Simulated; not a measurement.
# Fe (P-1): equation of state

How stiff is Fe in PBE, and what volume does it want? The cell is scaled to several volumes.

All numbers are computed with an electronic-structure code; they aren't measurements. Logs are shortened: lines on timing, memory, paths and dates and some standing lists are left out, and cuts for length are marked.

**1. Starting point**

The typed cell holds 2 atoms: a = 2.415 Å, b = 2.647 Å, c = 4.273 Å, α = 89.96°, β = 89.90°, γ = 63.01°.

This isn't the form of Fe at room conditions, which is bcc.

**2. Single point, PBE, collinear spin, ferromagnetic start, 11.44 Å³/atom (volume scaled by 0.94)**

input.yaml

```yaml
crystal:
  lattice:
    - [2.3660663217, 0.0, 0.0]
    - [1.1767337509, 2.3105242992, 0.0]
    - [0.007109542, -0.0001576676, 4.1858564258]
  atoms:
    - { symbol: Fe, position: [0.13699537, 0.22948466, 0.2499991], spin: 3.0 }
    - { symbol: Fe, position: [0.86300463, 0.77051534, 0.7500009], spin: 3.0 }
hamiltonian:
  xc: pbe
  pseudopotentials: { kind: paw }
magnetization:
  spin_polarized: true
kpoints:
  mp_grid: { grid: [12, 11, 6] }
scf:
  occupations: { method: fermi_dirac, width: 0.05 }
output:
  forces: true
  stress: true
  eigenvalues: true
```

Potentials or basis: built-in PAW.

Run with:

```
$ dft run input.yaml --threads 1 --pin off --max-ram 2560MiB --backend cpu --events-out ev --progress --plain --runs-dir out
```

Output:

```text
Warning: RAYON_NUM_THREADS=1 ignored (pool sized by the plan → 1); use --threads N
Engine: dft, aarch64-unknown-linux-gnu
Pseudopotentials: kind: paw
Pseudopotential: Fe, paw, valence charge 16, recommended cutoff 420 eV (normal), Fe.paw
Functional definition: PBE
  parameter kappa = 0.804
  parameter beta = 0.06672455060314922
  exchange = pbe_x(kappa = kappa, mu = beta*pi^2/3)
  correlation = pbe_c(beta = beta)
Crystal: 2 atoms, lattice volume = 22.883 Å³
Basis set: ecut = 420 eV, 441 PW (Γ), exchange–correlation on 32×36×60 points (8 copies of the dense FFT grid, shifted against one another)
Bands: 23, of which v1, the nominal top of the filled ones, is band 16 counted from 1 (15 counted from 0)
Symmetry: 2 space group operations
Space group: P-1 (ITA 2), of the structure as read, at distance tolerance 2.8e-5 Å
Magnetic group: BNS 2.4 (UNI 4), of the structure as read, at distance tolerance 2.8e-5 Å
k-points: 398 of 792
Non-local potential: Fe, projectors of the file, l = 0: 3, l = 1: 2, l = 2: 3, l = 3: 1
PAW form: soft (Blöchl's): semilocal exchange-correlation on the pseudo side does not see the compensation charge
PAW one-centre angular grid: Fe, 590 points (default); XC on 64 Gauss nodes
Initial density: superposition of atomic densities (chi_scale 0.1, normalization cell)
Starting moments: Σ|m| = 6 μB on 2 of 2 sites
Initial wavefunctions: pseudopotential atomic-orbital guess
Functional: x = pbe(κ = 0.804, μ = 0.2195149727645171), c = pbe(β = 0.06672455060314922)
SCF iter   1: F=—  HF=-8960.771474 eV  |F-HF|=—  |Δ(HF+E_count)|=         —  Δρ=1.54e-1 (↑1.54e-1 ↓5.34e-2)  dr2=2.74e0  dr2_m=1.84e0  M=3.859 μB ∫|m|=3.916 μB  β_m=0.30  ethr=3.10e-3  ⟨swp⟩=5.1  Hψ=67714  notcnv=0
Mixer restart at iter 1: flushing history
preconditioner: auto → none  [metal: Δε(μ)=0.002 eV  Ē_g=8.539 eV  σ=0.050 eV  W_gap=0.01  n_scr=4 (ndim 8)  ℏωp=31.0 eV  f_vac=0.000  D(μ)=4.21/eV (n_scr^D=80)  sad-step TF]
SCF iter   2: F=—  HF=-8959.558359 eV  |F-HF|=—  |Δ(HF+E_count)|=    1.21e0  Δρ=2.67e-2 (↑2.49e-2 ↓2.67e-2)  dr2=2.01e-1  dr2_m=7.91e-2  M=4.708 μB ∫|m|=4.782 μB  β_m=0.33  ethr=3.10e-3  ⟨swp⟩=3.1  Hψ=35038  notcnv=0  defer=1012
SCF iter   3: F=—  HF=-8959.912512 eV  |F-HF|=—  |Δ(HF+E_count)|=   3.54e-1  Δρ=1.56e-2 (↑1.56e-2 ↓1.51e-2)  dr2=1.43e-2  dr2_m=3.83e-2  M=4.819 μB ∫|m|=4.922 μB  β_m=0.52  ethr=6.27e-4  ⟨swp⟩=2.2  Hψ=25585  notcnv=0  defer=1013
SCF iter   4: F=—  HF=-8960.441866 eV  |F-HF|=—  |Δ(HF+E_count)|=   5.29e-1  Δρ=7.91e-3 (↑5.71e-3 ↓7.91e-3)  dr2=1.09e-3  dr2_m=8.88e-3  M=4.735 μB ∫|m|=4.876 μB  β_m=0.58  ethr=4.48e-5  ⟨swp⟩=3.0  Hψ=40150  notcnv=0  defer=1013
SCF iter   5: F=—  HF=-8960.588188 eV  |F-HF|=—  |Δ(HF+E_count)|=   1.46e-1  Δρ=9.86e-3 (↑9.86e-3 ↓2.42e-3)  dr2=1.86e-2  dr2_m=4.78e-3  M=4.749 μB ∫|m|=4.914 μB  β_m=0.58  ethr=3.40e-6  ⟨swp⟩=2.0  Hψ=38144  notcnv=0  defer=1097
SCF iter   6: F=—  HF=-8960.620487 eV  |F-HF|=—  |Δ(HF+E_count)|=   3.23e-2  Δρ=1.13e-3 (↑1.13e-3 ↓8.07e-4)  dr2=4.18e-5  dr2_m=1.85e-4  M=4.708 μB ∫|m|=4.887 μB  β_m=0.77  ethr=3.40e-6  ⟨swp⟩=2.4  Hψ=37000  notcnv=0  defer=1102
SCF iter   7: F=—  HF=-8960.621115 eV  |F-HF|=—  |Δ(HF+E_count)|=   6.28e-4  Δρ=4.12e-4 (↑3.67e-4 ↓4.12e-4)  dr2=1.96e-6  dr2_m=3.00e-5  M=4.705 μB ∫|m|=4.887 μB  β_m=0.88  ethr=1.31e-7  ⟨swp⟩=2.0  Hψ=32433  notcnv=0  defer=1101
SCF iter   8: F=—  HF=-8960.621132 eV  |F-HF|=—  |Δ(HF+E_count)|=   1.74e-5  Δρ=1.47e-4 (↑1.41e-4 ↓1.47e-4)  dr2=5.01e-7  dr2_m=4.20e-6  M=4.705 μB ∫|m|=4.887 μB  β_m=0.84  ethr=6.13e-9  ⟨swp⟩=2.0  Hψ=28272  notcnv=0  defer=1101
SCF iter   9: F=—  HF=-8960.621132 eV  |F-HF|=—  |Δ(HF+E_count)|=   1.86e-7  Δρ=8.39e-5 (↑8.01e-5 ↓8.39e-5)  dr2=3.56e-7  dr2_m=1.36e-6  M=4.705 μB ∫|m|=4.887 μB  β_m=0.66  ethr=1.57e-9  ⟨swp⟩=2.0  Hψ=24631  notcnv=0  defer=1101
SCF iter  10: F=—  HF=-8960.621132 eV  |F-HF|=—  |Δ(HF+E_count)|=   2.06e-7  Δρ=2.75e-5 (↑2.40e-5 ↓2.75e-5)  dr2=2.75e-8  dr2_m=1.33e-7  M=4.705 μB ∫|m|=4.887 μB  β_m=0.83  ethr=1.11e-9  ⟨swp⟩=2.0  Hψ=24137  notcnv=0  defer=1101
SCF iter  11: F=—  HF=-8960.621132 eV  |F-HF|=—  |Δ(HF+E_count)|=   3.57e-8  Δρ=2.11e-6 (↑2.11e-6 ↓1.58e-6)  dr2=1.48e-10  dr2_m=5.70e-10  M=4.705 μB ∫|m|=4.887 μB  β_m=0.92  ethr=8.59e-11  ⟨swp⟩=2.0  Hψ=24511  notcnv=0  defer=1101
SCF iter  12: F=-8960.621132 eV  HF=-8960.621132 eV  |F-HF|=8.19e-11  |Δ(HF+E_count)|=  4.77e-10  Δρ=7.59e-7 (↑7.59e-7 ↓3.78e-7)  dr2=1.14e-10  dr2_m=2.63e-11  M=4.705 μB ∫|m|=4.887 μB  ethr=1.00e-12  ⟨swp⟩=3.7  Hψ=62534  notcnv=0
SCF 1 converged in 12 iterations: F = -8960.621132 eV  dr2 = 1.14e-10
SCF converged after 12 iterations
Magnetization: 4.7052 μB (18.3526 up, 13.6474 down)
Absolute magnetization: 4.8875 μB (∫|ρ↑−ρ↓|, with the PAW one-centre terms)
Spin contamination: 0.0706 ħ² per cell (⟨S²⟩ above its minimum at these occupations)
Per-site moments (μB) at R_I (Å): [(2.3640082902597555, 0.97600235770125), (2.364008290259756, 0.97600235770125)]
Free energy (F): -8960.621132 eV
Harris-Foulkes:  -8960.621132 eV  (|F-HF|=8.19e-11)
Internal energy: -8960.604423 eV  (E = F + TS)
E sigma→0 (E₀):  -8960.612777 eV
Entropy (-TS):   -0.016708 eV (-8.354 meV/atom)
Fermi energy:    18.549362 eV
--- Per-component energies (eV) ---
  E_band       = -425.192364
  E_kinetic    = 701.332660
  E_local      = -4159.671388  (includes V_loc(G=0)·N_el)
  E_nonlocal   = 439.107659
  E_hartree    = 1748.673178
  E_xc         = -235.635054
  E_vxc        = -303.420681  (∫ρ·V_xc dr)
  E_paw        = -2733.983192  (= ΣΔE_a)
  E_vpaw       = -599.887830  (= ΣTr[D̂ρ^β])
  E_aug_tail   = 0.001671  (compensation charges beyond the density's cutoff)
  E_ewald      = -4720.429957
  E_smearing   = -0.016708  (= −TS)
  E_closure    = 0.000000  (closes the sum)
  Σ components = -8960.621132   (vs F -8960.621132, Δ=0.00e0)
--- Forces (eV/Å), atoms counted from 1 ---
  atom   1  Fe     0.03819848    -0.05330834    -0.00014853
  atom   2  Fe    -0.03819848     0.05330834     0.00014853
  max |Σ_I F_I| component: 0.00e0 eV/Å
--- Stress (GPa, compression-positive) ---
        6.299089      -0.143926       0.088674
       -0.143931       5.306470       0.004547
        0.088674       0.004547       6.575809
  P = ⅓ Tr σ = 6.0605 GPa (60.605 kbar)
--- Band table (eV; the first three rows and the last of 796) ---
  k-point 0 ↑: bands = ["-69.6555", "-69.5884", "-35.8541", "-35.5627", "-35.4817", "-35.4672", "-35.4245", "-35.4137", "9.8557", "13.5124", "15.5895", "15.6807", "16.4537", "16.4746", "16.8237", "16.8829", "17.3991", "17.6366", "18.1216", "18.3050", "24.7832", "37.1553", "41.2582"]
  k-point 1 ↑: bands = ["-69.6510", "-69.5929", "-35.8291", "-35.5596", "-35.4912", "-35.4867", "-35.4238", "-35.4144", "10.1186", "13.4316", "15.5861", "15.6611", "16.3530", "16.6004", "16.7354", "16.8006", "17.3287", "17.5150", "17.7069", "18.1875", "26.1205", "37.4522", "39.5884"]
  k-point 2 ↑: bands = ["-69.6388", "-69.6052", "-35.7605", "-35.5784", "-35.5294", "-35.5002", "-35.4218", "-35.4164", "10.8699", "12.9769", "15.6245", "15.6337", "16.1007", "16.1277", "16.6172", "16.6617", "17.0070", "17.7030", "17.8068", "17.8708", "29.0201", "36.1491", "38.3640"]
  k-point 397 ↓: bands = ["-66.7707", "-66.7363", "-33.2461", "-33.1908", "-32.9528", "-32.8616", "-32.7770", "-32.7378", "15.0394", "15.7015", "16.0868", "17.1650", "18.3439", "18.7227", "19.4187", "20.5122", "20.6887", "20.9647", "21.6195", "24.3103", "28.1350", "28.8960", "32.7329"]
```

Wall time 65 s (1 thread of Arm Neoverse N1, shared host); peak memory 0.57 GiB.

Results:

```yaml
Free_energy: -8960.6211 eV
Pressure: 6.1 GPa
Largest_force: 0.066 eV/Å
Band_gap_on_the_k_mesh: none (metal or under the smearing width)
Net_moment: 4.71 μB per cell
Absolute_moment: 4.89 μB per cell
Site_moments: Fe +2.36 μB
```

**3. Single point, PBE, collinear spin, ferromagnetic start, 11.69 Å³/atom (volume scaled by 0.96)**

Edit input.yaml of step 2 so:

```diff
@@ -2,5 +2,5 @@
   lattice:
-    - [2.3660663217, 0.0, 0.0]
-    - [1.1767337509, 2.3105242992, 0.0]
-    - [0.007109542, -0.0001576676, 4.1858564258]
+    - [2.3827293096, 0.0, 0.0]
+    - [1.1850208813, 2.3267961332, 0.0]
+    - [0.0071596109, -0.000158778, 4.2153352592]
   atoms:
@@ -21 +21,5 @@
   eigenvalues: true
+  write_density: true
+  write_potential: true
+  elf: true
+  volumetric_format: npy
```

Potentials or basis: built-in PAW.

Run with:

```
$ dft run input.yaml --threads 1 --pin off --max-ram 2560MiB --backend cpu --events-out ev --progress --plain --runs-dir out
```

Run time: 67 s. Hardware: 1 thread of Arm Neoverse N1, shared host; peak memory 0.57 GiB.

It converged, with:

```yaml
Free_energy: -8960.6341 eV
Pressure: 2.6 GPa
Largest_force: 0.068 eV/Å
Band_gap_on_the_k_mesh: none (metal or under the smearing width)
Net_moment: 4.82 μB per cell
Absolute_moment: 5.01 μB per cell
Site_moments: Fe +2.42 μB
```

**4. Single point, PBE, collinear spin, ferromagnetic start, 11.93 Å³/atom (volume scaled by 0.98)**

Edit input.yaml of step 3 so:

```diff
@@ -2,5 +2,5 @@
   lattice:
-    - [2.3827293096, 0.0, 0.0]
-    - [1.1850208813, 2.3267961332, 0.0]
-    - [0.0071596109, -0.000158778, 4.2153352592]
+    - [2.3991624448, 0.0, 0.0]
+    - [1.1931936974, 2.3428435102, 0.0]
+    - [0.007208989, -0.000159873, 4.2444074556]
   atoms:
```

Run with:

```
$ dft run input.yaml --threads 1 --pin off --max-ram 2560MiB --backend cpu --events-out ev --progress --plain --runs-dir out
```

It took 67 s on 1 thread of Arm Neoverse N1, shared host; peak memory 0.58 GiB.

It converged, with:

| Property | Result |
| --- | --- |
| Free energy | -8960.6371 eV |
| Pressure | -0.5 GPa |
| Largest force | 0.069 eV/Å |
| Band gap on the k mesh | none (metal or under the smearing width) |
| Net moment | 4.92 μB per cell |
| Absolute moment | 5.13 μB per cell |
| Site moments | Fe +2.48 μB |

**5. Single point, PBE, collinear spin, ferromagnetic start, 12.17 Å³/atom**

Edit input.yaml of step 4 so:

```diff
@@ -2,5 +2,5 @@
   lattice:
-    - [2.3991624448, 0.0, 0.0]
-    - [1.1931936974, 2.3428435102, 0.0]
-    - [0.007208989, -0.000159873, 4.2444074556]
+    - [2.4153734936, 0.0, 0.0]
+    - [1.2012560615, 2.3586740141, 0.0]
+    - [0.0072576999, -0.0001609533, 4.2730867543]
   atoms:
@@ -21,5 +21 @@
   eigenvalues: true
-  write_density: true
-  write_potential: true
-  elf: true
-  volumetric_format: npy
```

Run with:

```
$ dft run input.yaml --threads 1 --pin off --max-ram 2560MiB --backend cpu --events-out ev --progress --plain --runs-dir out
```

It took 58 s on 1 thread of Arm Neoverse N1, shared host; peak memory 0.59 GiB.

Results (log left out):

```
Free energy            : -8960.6311 eV
Pressure               : -3.3 GPa
Largest force          : 0.068 eV/Å
Band gap on the k mesh : none (metal or under the smearing width)
Net moment             : 5.02 μB per cell
Absolute moment        : 5.24 μB per cell
Site moments           : Fe +2.53 μB
```

**6. Single point, PBE, collinear spin, ferromagnetic start, 12.42 Å³/atom (volume scaled by 1.02)**

Edit input.yaml of step 5 so:

```diff
@@ -2,5 +2,5 @@
   lattice:
-    - [2.4153734936, 0.0, 0.0]
-    - [1.2012560615, 2.3586740141, 0.0]
-    - [0.0072576999, -0.0001609533, 4.2730867543]
+    - [2.4313698107, 0.0, 0.0]
+    - [1.2092116315, 2.374294827, 0.0]
+    - [0.0073057655, -0.0001620192, 4.3013861668]
   atoms:
```

Potentials or basis: built-in PAW.

Run with:

```
$ dft run input.yaml --threads 1 --pin off --max-ram 2560MiB --backend cpu --events-out ev --progress --plain --runs-dir out
```

Run time: 60 s. Hardware: 1 thread of Arm Neoverse N1, shared host; peak memory 0.59 GiB.

It converged, with:

- Free energy: -8960.6175 eV
- Pressure: -5.6 GPa
- Largest force: 0.068 eV/Å
- Band gap on the k mesh: none (metal or under the smearing width)
- Net moment: 5.12 μB per cell
- Absolute moment: 5.35 μB per cell
- Site moments: Fe +2.59 μB

**7. Single point, PBE, collinear spin, ferromagnetic start, 12.66 Å³/atom (volume scaled by 1.04)**

Edit input.yaml of step 6 so:

```diff
@@ -2,5 +2,5 @@
   lattice:
-    - [2.4313698107, 0.0, 0.0]
-    - [1.2092116315, 2.374294827, 0.0]
-    - [0.0073057655, -0.0001620192, 4.3013861668]
+    - [2.4471583688, 0.0, 0.0]
+    - [1.2170638751, 2.3897127579, 0.0]
+    - [0.0073532069, -0.0001630713, 4.3293180285]
   atoms:
```

Run with:

```
$ dft run input.yaml --threads 1 --pin off --max-ram 2560MiB --backend cpu --events-out ev --progress --plain --runs-dir out
```

Run time: 61 s. Hardware: 1 thread of Arm Neoverse N1, shared host; peak memory 0.6 GiB.

The run converged. Its results:

| Item | Value |
| --- | --- |
| Free energy | -8960.5971 eV |
| Pressure | -7.8 GPa |
| Largest force | 0.066 eV/Å |
| Band gap on the k mesh | none (metal or under the smearing width) |
| Net moment | 5.21 μB per cell |
| Absolute moment | 5.44 μB per cell |
| Site moments | Fe +2.63 μB |

**8. Single point, PBE, collinear spin, ferromagnetic start, 12.90 Å³/atom (volume scaled by 1.06)**

Edit input.yaml of step 7 so:

```diff
@@ -2,5 +2,5 @@
   lattice:
-    - [2.4471583688, 0.0, 0.0]
-    - [1.2170638751, 2.3897127579, 0.0]
-    - [0.0073532069, -0.0001630713, 4.3293180285]
+    - [2.462745785, 0.0, 0.0]
+    - [1.2248160833, 2.4049342687, 0.0]
+    - [0.0074000439, -0.00016411, 4.356894046]
   atoms:
```

Potentials or basis: built-in PAW.

Run with:

```
$ dft run input.yaml --threads 1 --pin off --max-ram 2560MiB --backend cpu --events-out ev --progress --plain --runs-dir out
```

Output:

```text
Warning: RAYON_NUM_THREADS=1 ignored (pool sized by the plan → 1); use --threads N
Engine: dft, aarch64-unknown-linux-gnu
Pseudopotentials: kind: paw
Pseudopotential: Fe, paw, valence charge 16, recommended cutoff 420 eV (normal), Fe.paw
Functional definition: PBE
  parameter kappa = 0.804
  parameter beta = 0.06672455060314922
  exchange = pbe_x(kappa = kappa, mu = beta*pi^2/3)
  correlation = pbe_c(beta = beta)
Crystal: 2 atoms, lattice volume = 25.805 Å³
Basis set: ecut = 420 eV, 523 PW (Γ), exchange–correlation on 36×40×60 points (8 copies of the dense FFT grid, shifted against one another)
Bands: 23, of which v1, the nominal top of the filled ones, is band 16 counted from 1 (15 counted from 0)
Symmetry: 2 space group operations
Space group: P-1 (ITA 2), of the structure as read, at distance tolerance 3.0e-5 Å
Magnetic group: BNS 2.4 (UNI 4), of the structure as read, at distance tolerance 3.0e-5 Å
k-points: 398 of 792
Non-local potential: Fe, projectors of the file, l = 0: 3, l = 1: 2, l = 2: 3, l = 3: 1
PAW form: soft (Blöchl's): semilocal exchange-correlation on the pseudo side does not see the compensation charge
PAW one-centre angular grid: Fe, 590 points (default); XC on 64 Gauss nodes
Initial density: superposition of atomic densities (chi_scale 0.1, normalization cell)
Starting moments: Σ|m| = 6 μB on 2 of 2 sites
Initial wavefunctions: pseudopotential atomic-orbital guess
Functional: x = pbe(κ = 0.804, μ = 0.2195149727645171), c = pbe(β = 0.06672455060314922)
[... 22 lines left out ...]
Internal energy: -8960.552998 eV  (E = F + TS)
E sigma→0 (E₀):  -8960.561557 eV
Entropy (-TS):   -0.017117 eV (-8.558 meV/atom)
Fermi energy:    16.121790 eV
--- Per-component energies (eV) ---
  E_band       = -500.868201
  E_kinetic    = 694.036513
  E_local      = -4451.885209  (includes V_loc(G=0)·N_el)
  E_nonlocal   = 442.902956
  E_hartree    = 1858.200890
  E_xc         = -232.979461
  E_vxc        = -299.800909  (∫ρ·V_xc dr)
  E_paw        = -2735.709476  (= ΣΔE_a)
  E_vpaw       = -602.531801  (= ΣTr[D̂ρ^β])
  E_aug_tail   = 0.001877  (compensation charges beyond the density's cutoff)
  E_ewald      = -4535.121088
  E_smearing   = -0.017117  (= −TS)
  E_closure    = 0.000000  (closes the sum)
  Σ components = -8960.570115   (vs F -8960.570115, Δ=0.00e0)
--- Forces (eV/Å), atoms counted from 1 ---
  atom   1  Fe     0.02361414    -0.05808520    -0.00008395
  atom   2  Fe    -0.02361414     0.05808520     0.00008395
  max |Σ_I F_I| component: 0.00e0 eV/Å
--- Stress (GPa, compression-positive) ---
      -10.167477      -0.467826       0.047483
       -0.467820     -10.395112      -0.001537
        0.047485      -0.001537      -9.192633
  P = ⅓ Tr σ = -9.9184 GPa (-99.184 kbar)
--- Band table (eV; the first three rows and the last of 796) ---
  k-point 0 ↑: bands = ["-72.2124", "-72.1731", "-38.3666", "-38.1934", "-38.1395", "-38.1155", "-38.0300", "-38.0229", "7.9719", "11.4476", "13.2412", "13.3232", "13.9286", "13.9343", "14.2671", "14.3153", "14.7426", "14.9382", "15.4417", "15.6754", "21.1958", "33.4101", "37.6759"]
  k-point 1 ↑: bands = ["-72.2098", "-72.1757", "-38.3504", "-38.1911", "-38.1428", "-38.1313", "-38.0295", "-38.0234", "8.2114", "11.3597", "13.2372", "13.3068", "13.8537", "14.0326", "14.1947", "14.2481", "14.8369", "14.8739", "14.9948", "15.3459", "22.5285", "33.7072", "35.7548"]
  k-point 2 ↑: bands = ["-72.2026", "-72.1829", "-38.3060", "-38.1946", "-38.1643", "-38.1515", "-38.0282", "-38.0247", "8.8997", "10.8951", "13.2755", "13.2767", "13.6513", "13.7187", "14.0976", "14.1341", "14.3889", "14.9899", "15.0739", "15.0887", "25.3346", "32.2732", "34.5605"]
  k-point 397 ↓: bands = ["-69.0322", "-69.0112", "-35.3543", "-35.3150", "-35.1946", "-35.1550", "-35.0975", "-35.0526", "13.1563", "13.8404", "14.1641", "14.9935", "16.1684", "16.4648", "17.0005", "18.0202", "18.1504", "18.4244", "18.9618", "21.2351", "24.6899", "25.3749", "29.0686"]
```

Wall time 64 s (1 thread of Arm Neoverse N1, shared host); peak memory 0.6 GiB.

What came out:

```yaml
Free_energy: -8960.5701 eV
Pressure: -9.9 GPa
Largest_force: 0.063 eV/Å
Band_gap_on_the_k_mesh: none (metal or under the smearing width)
Net_moment: 5.28 μB per cell
Absolute_moment: 5.52 μB per cell
Site_moments: Fe +2.67 μB
```

**9. Equation of state, PBE, collinear spin, ferromagnetic start**

Potentials or basis: built-in PAW.

No new run: the results of the series are fitted here.

Results:

```
Equilibrium volume                        : 11.89 Å³/atom
Bulk modulus at fixed shape and positions : 144 GPa
Pressure derivative of the bulk modulus   : 4.7 (rough: it moves with the points fitted)
```

Energy against volume, from the lowest point:
| volume (Å³/atom) | energy (meV/atom) |
| --- | --- |
| 11.442 | 7.97 |
| 11.685 | 1.50 |
| 11.929 | 0.00 |
| 12.172 | 2.96 |
| 12.415 | 9.77 |
| 12.659 | 19.98 |
| 12.902 | 33.48 |

Caveat: the cell was scaled at fixed shape and fractional positions, which overstates the stiffness of a crystal with free parameters, most of all of layers and chains.
